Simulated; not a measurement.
# La3AlN (Cmmm): notebook

The runs below take La3AlN through band structure, with PBEsol.

Everything below comes from runs of the program. Logs are shortened: lines on timing, memory, paths and dates and some standing lists are left out, and cuts for length are marked.

## (1) The crystal as given

The structure is orthorhombic, space group Cmmm (No. 65). The conventional cell has a = 7.065 Å, b = 7.353 Å, c = 5.098 Å, α = 90.00°, β = 90.00°, γ = 90.00°. La (site symmetry 2/m) has 2 N at 2.55 Å as nearest neighbours. La (site symmetry mmm) has 2 N at 2.55 Å as nearest neighbours. Al (site symmetry mmm) has 12 La at 3.53 to 3.68 Å as nearest neighbours. N (site symmetry mmm) has 6 La at 2.55 Å as nearest neighbours.

The cell comes from a database or a generator and needn't be the stable form of this composition.

## (2) Band structure, PBEsol, 26.48 Å³/atom

File input.yaml:

```yaml
crystal:
  lattice:
    - [5.0975180767, -0.1019503615, 0.0]
    - [-0.1019503615, 5.0975180767, 0.0]
    - [0.0, 0.0, 5.0975180767]
  atoms:
    - { symbol: La, position: [0.5, 0.0, 0.5] }
    - { symbol: La, position: [0.0, 0.5, 0.5] }
    - { symbol: La, position: [0.5, 0.5, 0.0] }
    - { symbol: Al, position: [0.0, 0.0, 0.0] }
    - { symbol: "N", position: [0.5, 0.5, 0.5] }
hamiltonian:
  xc: pbesol
  pseudopotentials: { kind: paw }
kpoints:
  mp_grid: { grid: [5, 5, 5] }
  band_path:
    path:
      - [[0.0, 0.0, 0.0], [0.4807766244, 0.4807766244, 0.0], [0.0, 0.5, 0.0], [0.0, 0.5, 0.5], [0.4807766244, 0.4807766244, 0.5], [0.0, 0.0, 0.5], [0.0, 0.0, 0.0], [-0.5, 0.5, 0.0], [-0.4807766244, 0.5192233756, 0.0], [-0.4807766244, 0.5192233756, 0.5], [-0.5, 0.5, 0.5], [-0.5, 0.5, 0.0]]
      - [[0.0, 0.0, 0.5], [-0.5, 0.5, 0.5]]
    npoints: 14
scf:
  occupations: { method: fermi_dirac, width: 0.05 }
  n_extra_bands: 12
output:
  forces: true
  stress: true
  eigenvalues: true
  fatbands: true
  write_density: true
  write_potential: true
  elf: true
  volumetric_format: npy
```

Potentials or basis: built-in PAW.

The run is started by

```bash
dft run input.yaml --threads 2 --pin off --max-ram 5632MiB --backend cpu --events-out ev --progress --plain --runs-dir out
```

Log:

```text
Warning: RAYON_NUM_THREADS=2 ignored (pool sized by the plan → 2); use --threads N
La: projections on atomic orbitals take those of the free atom [Kr 4d10] 4f0 5s2 5p6 5d1 6s2, of charge +0.00 (hamiltonian.pseudopotentials.projection_atoms); the dataset's partial waves leave at most 1.9e-5 of an orbital's norm unspanned inside its sphere
scf.n_extra_bands = 12 over 21 filled bands (N_el = 41.0): the run solves 33 bands
Engine: dft, x86_64-unknown-linux-gnu
Pseudopotentials: kind: paw
Pseudopotential: La, paw, valence charge 11, recommended cutoff 420 eV (normal), La.paw
Pseudopotential: Al, paw, valence charge 3, recommended cutoff 420 eV (normal), Al.paw
Pseudopotential: N, paw, valence charge 5, recommended cutoff 420 eV (normal), N.paw
Functional definition: PBEsol
  exchange = pbesol_x
  correlation = pbesol_c
Crystal: 5 atoms, lattice volume = 132.404 Å³
Basis set: ecut = 420 eV, 2587 PW (Γ), exchange–correlation on 72×72×72 points (8 copies of the dense FFT grid, shifted against one another)
Bands: 33, of which v1, the nominal top of the filled ones, is band 21 counted from 1 (20 counted from 0)
Symmetry: 8 space group operations
Space group: Cmmm (ITA 65), of the structure as read, at distance tolerance 5.1e-5 Å
k-points: 27 of 125
Non-local potential: La, projectors of the file, l = 0: 3, l = 1: 2, l = 2: 2, l = 3: 3
Non-local potential: Al, projectors of the file, l = 0: 2, l = 1: 2, l = 2: 1
Non-local potential: N, projectors of the file, l = 0: 2, l = 1: 2, l = 2: 1
PAW form: soft (Blöchl's): semilocal exchange-correlation on the pseudo side does not see the compensation charge
PAW frozen core: La, regenerated for the run's functional, and the local potential with it (the file was generated under x = pbe(κ = 0.804, μ = 0.2195149727645171), c = pbe(β = 0.06672455060314922))
PAW frozen core: Al, regenerated for the run's functional, and the local potential with it (the file was generated under x = pbe(κ = 0.804, μ = 0.2195149727645171), c = pbe(β = 0.06672455060314922))
PAW frozen core: N, regenerated for the run's functional, and the local potential with it (the file was generated under x = pbe(κ = 0.804, μ = 0.2195149727645171), c = pbe(β = 0.06672455060314922))
PAW one-centre angular grid: La, 590 points (default); XC on 64 Gauss nodes
PAW one-centre angular grid: Al, 110 points (default); XC on 64 Gauss nodes
PAW one-centre angular grid: N, 110 points (default); XC on 64 Gauss nodes
Initial density: superposition of atomic densities (neutral atoms: chi_scale 0, normalization atom), corrected by the library's trained network
Initial wavefunctions: pseudopotential atomic-orbital guess
Functional: x = pbesol(κ = 0.804, μ = 0.12345679012345678), c = pbesol(β = 0.046)
SCF iter   1: F=—  HF=-19390.742857 eV  |F-HF|=—  |Δ(HF+E_count)|=         —  Δρ=6.52e-3  dr2=8.70e-2  ethr=1.77e-3  ⟨swp⟩=6.4  Hψ=4355  notcnv=0  defer=14
preconditioner: auto → Kerker (q_TF=auto, 2.244 Å⁻¹)  [metal: Δε(μ)=0.058 eV  Ē_g=11.635 eV  σ=0.050 eV  W_gap=0.28  n_scr=26 (ndim 8)  ℏωp=19.1 eV  f_vac=0.000  D(μ)=3.28/eV (n_scr^D=22)]
SCF iter   2: F=—  HF=-19390.726985 eV  |F-HF|=—  |Δ(HF+E_count)|=   1.59e-2  Δρ=2.49e-3  dr2=9.53e-3  ethr=2.12e-4  ⟨swp⟩=2.2  Hψ=1489  notcnv=0  defer=52
SCF iter   3: F=—  HF=-19390.725890 eV  |F-HF|=—  |Δ(HF+E_count)|=   1.09e-3  Δρ=1.28e-3  dr2=3.55e-3  ethr=2.32e-5  ⟨swp⟩=2.6  Hψ=1380  notcnv=0  defer=52
SCF iter   4: F=—  HF=-19390.725582 eV  |F-HF|=—  |Δ(HF+E_count)|=   3.09e-4  Δρ=5.43e-4  dr2=6.93e-4  ethr=8.66e-6  ⟨swp⟩=1.2  Hψ=854  notcnv=0  defer=52
SCF iter   5: F=—  HF=-19390.725499 eV  |F-HF|=—  |Δ(HF+E_count)|=   8.27e-5  Δρ=1.14e-4  dr2=2.80e-5  ethr=1.69e-6  ⟨swp⟩=2.0  Hψ=1221  notcnv=0  defer=52
SCF iter   6: F=—  HF=-19390.725583 eV  |F-HF|=—  |Δ(HF+E_count)|=   8.45e-5  Δρ=1.58e-5  dr2=3.90e-7  ethr=6.84e-8  ⟨swp⟩=2.1  Hψ=1100  notcnv=0  defer=70
SCF iter   7: F=-19390.725583 eV  HF=-19390.725583 eV  |F-HF|=2.08e-9  |Δ(HF+E_count)|=   5.48e-8  Δρ=2.60e-6  dr2=1.01e-8  ethr=2.44e-10  ⟨swp⟩=18.5  Hψ=7192  notcnv=0
SCF 1 converged in 7 iterations: F = -19390.725583 eV  dr2 = 1.01e-8
NSCF: frozen V_eff on 170 k-points
SCF converged after 7 iterations
Free energy (F): -19390.725583 eV
Harris-Foulkes:  -19390.725583 eV  (|F-HF|=2.08e-9)
Internal energy: -19390.698774 eV  (E = F + TS)
E sigma→0 (E₀):  -19390.712179 eV
Entropy (-TS):   -0.026809 eV (-5.362 meV/atom)
Fermi energy:    10.341019 eV
--- Per-component energies (eV) ---
  E_band       = -118.254054
  E_kinetic    = 726.842253
  E_local      = -1489.290556  (includes V_loc(G=0)·N_el)
  E_nonlocal   = 347.643283
  E_hartree    = 529.759745
  E_xc         = -512.775579
  E_vxc        = -545.342528  (∫ρ·V_xc dr)
  E_paw        = -16563.226337  (= ΣΔE_a)
  E_vpaw       = -217.625253  (= ΣTr[D̂ρ^β])
  E_aug_tail   = 0.000086  (compensation charges beyond the density's cutoff)
  E_ewald      = -2430.207436
  E_core_change = 0.555766  (= ΣΔE_core)
  E_smearing   = -0.026809  (= −TS)
  E_closure    = -0.000000  (closes the sum)
  Σ components = -19390.725583   (vs F -19390.725583, Δ=0.00e0)
--- Forces (eV/Å), atoms counted from 1 ---
  atom   1  La    -0.00000000     0.00000000     0.00000000
  atom   2  La     0.00000000     0.00000000     0.00000000
  atom   3  La     0.00000000     0.00000000     0.00000000
  atom   4  Al     0.00000000     0.00000000     0.00000000
  atom   5  N      0.00000000     0.00000000     0.00000000
  max |Σ_I F_I| component: 6.31e-30 eV/Å
--- Stress (GPa, compression-positive) ---
       -2.606884       1.427803       0.000000
        1.427803      -2.606884       0.000000
        0.000000       0.000000      -2.683162
  P = ⅓ Tr σ = -2.6323 GPa (-26.323 kbar)
--- Band table (eV; the first three rows and the last of 27) ---
  k-point 0: bands = ["-22.2516", "-21.9212", "-21.9199", "-6.6817", "-6.5864", "-6.5023", "-5.7291", "-5.6647", "-5.6035", "-5.2997", "-5.2592", "-5.2066", "-3.1745", "5.1590", "8.9298", "8.9310", "8.9330", "9.4000", "9.4145", "9.4485", "9.5295", "9.6025", "11.1902", "11.2273", "11.2691", "12.0711", "12.4592", "12.4838", "12.5050", "12.6931", "12.6992", "12.7067", "12.8095"]
  k-point 1: bands = ["-22.2248", "-21.9486", "-21.9195", "-6.6226", "-6.5800", "-6.4341", "-5.7478", "-5.6808", "-5.6474", "-5.5558", "-5.3587", "-5.2486", "-2.7029", "5.4419", "8.1607", "8.7846", "8.7851", "9.1068", "9.6314", "9.6833", "9.7952", "9.8481", "11.0748", "11.1201", "11.2594", "11.8783", "12.4385", "12.4612", "12.4854", "12.6328", "12.6584", "12.6766", "12.7378"]
  k-point 2: bands = ["-22.1630", "-22.0111", "-21.9188", "-6.5434", "-6.5052", "-6.2845", "-5.9376", "-5.8059", "-5.7710", "-5.7065", "-5.4479", "-5.3030", "-2.0202", "6.0740", "7.0646", "8.2443", "8.6837", "8.7012", "9.6663", "9.8654", "9.8945", "10.6779", "11.4334", "11.6135", "11.6503", "11.7619", "12.2605", "12.3024", "12.3064", "12.3254", "12.6006", "12.6297", "12.7009"]
  k-point 26: bands = ["-22.0657", "-22.0197", "-21.9967", "-7.8783", "-6.3711", "-6.3568", "-6.3069", "-5.3824", "-5.3657", "-5.2737", "-5.2400", "-5.1873", "-0.7385", "5.8440", "6.4044", "6.4636", "6.5106", "9.6071", "10.2726", "10.3945", "11.2668", "11.4232", "11.5649", "11.5922", "11.7485", "12.1809", "12.2239", "12.2861", "12.3832", "12.3902", "12.3910", "12.4175", "12.4701"]
```

rho_z.tsv:

```text
# z_ang	rho[e/angstrom^3]
# format = dft-planar-average/11
# lattice	5.097518077	-0.101950362	0.000000000
# lattice	-0.101950362	5.097518077	0.000000000
# lattice	0.000000000	0.000000000	5.097518077
# sites	5
# site	57	2.548759038	-0.050975181	2.548759038
# site	57	-0.050975181	2.548759038	2.548759038
# site	57	2.497783858	2.497783858	0.000000000
# site	13	0.000000000	0.000000000	0.000000000
# site	7	2.497783858	2.497783858	2.548759038
0.000000	2.998960e-1
0.141598	2.974061e-1
0.283195	2.887738e-1
0.424793	2.712998e-1
0.566391	2.433235e-1
0.707989	2.075334e-1
[... 28 lines left out ...]
4.814323	2.887738e-1
4.955920	2.974061e-1
```

Run time: 5.2 s. Hardware: 2 threads of AMD EPYC 9R45 (Zen 5), shared host; peak memory 0.71 GiB.

Results:

```
Free energy            : -19390.7256 eV
Pressure               : -2.6 GPa
Band gap on the k mesh : none (metal or under the smearing width)
```

Caveat: spin-orbit coupling is left out, which moves the levels of the heavy elements; the PAW data sets come from PBE, with cores solved anew for the run's functional, which leaves a small shift of forces and pressure.

## (3) Band structure, PBEsol, 26.49 Å³/atom

File input.yaml:

```yaml
crystal:
  lattice:
    - [5.0975180767, -0.0509751808, 0.0]
    - [-0.0509751808, 5.0975180767, 0.0]
    - [0.0, 0.0, 5.0975180767]
  atoms:
    - { symbol: La, position: [0.5, 0.0, 0.5] }
    - { symbol: La, position: [0.0, 0.5, 0.5] }
    - { symbol: La, position: [0.5, 0.5, 0.0] }
    - { symbol: Al, position: [0.0, 0.0, 0.0] }
    - { symbol: "N", position: [0.5, 0.5, 0.5] }
hamiltonian:
  xc: pbesol
  pseudopotentials: { kind: paw }
kpoints:
  mp_grid: { grid: [5, 5, 5] }
  band_path:
    path:
      - [[0.0, 0.0, 0.0], [0.4901970395, 0.4901970395, 0.0], [0.0, 0.5, 0.0], [0.0, 0.5, 0.5], [0.4901970395, 0.4901970395, 0.5], [0.0, 0.0, 0.5], [0.0, 0.0, 0.0], [-0.5, 0.5, 0.0], [-0.4901970395, 0.5098029605, 0.0], [-0.4901970395, 0.5098029605, 0.5], [-0.5, 0.5, 0.5], [-0.5, 0.5, 0.0]]
      - [[0.0, 0.0, 0.5], [-0.5, 0.5, 0.5]]
    npoints: 14
scf:
  occupations: { method: fermi_dirac, width: 0.05 }
  n_extra_bands: 12
output:
  forces: true
  stress: true
  eigenvalues: true
  fatbands: false
```

Potentials or basis: built-in PAW.

The run is started by

```bash
dft run input.yaml --threads 2 --pin off --max-ram 5632MiB --backend cpu --events-out ev --progress --plain --runs-dir out
```

Wall time 3.2 s (2 threads of AMD EPYC 9R45 (Zen 5), shared host); peak memory 0.68 GiB.

Results (log left out):

```yaml
Free_energy: -19390.7425 eV
Pressure: -2.6 GPa
Band_gap_on_the_k_mesh: none (metal or under the smearing width)
```

Caveat: spin-orbit coupling is left out, which moves the levels of the heavy elements; the PAW data sets come from PBE, with cores solved anew for the run's functional, which leaves a small shift of forces and pressure.
